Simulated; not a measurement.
# W: the effect of functional

W:

```
W
1.0
     0.00000    2.04344    2.04344
     2.04344    0.00000    2.04344
     2.04344    2.04344    0.00000
W
1
Direct
  0.00000 0.00000 0.00000
```

This isn't the form of W at room conditions, which is bcc.

The cell isn't the ideal one: volume scaled by 1.02.

Alike in all runs:

```yaml
Program: an electronic-structure code
Task: single point
Potentials_or_basis: all-electron LAPW, scalar-relativistic
Cutoff: 249 eV (chosen from the basis error)
Basis_error_allowed: 0.001 eV/atom
k_mesh: 11 × 11 × 11
Occupations: fermi-dirac, width 0.05 eV
Spin: no spin polarisation
```

| functional | pressure (GPa) |
| --- | --- |
| LDA | -22.2 |
| PBEsol | ? |
| r2SCAN | -14.2 |

Q: What does the run with functional PBEsol give?

A: Pressure -17.5 GPa.

Wall-clock times: PBEsol single point, 6.2 s; LDA single point, 6.8 s; r2SCAN single point, 8.4 s. They ran on one thread of Arm Neoverse V2. Each time covers all that its run computed. The hosts were shared, and the program was a development build.
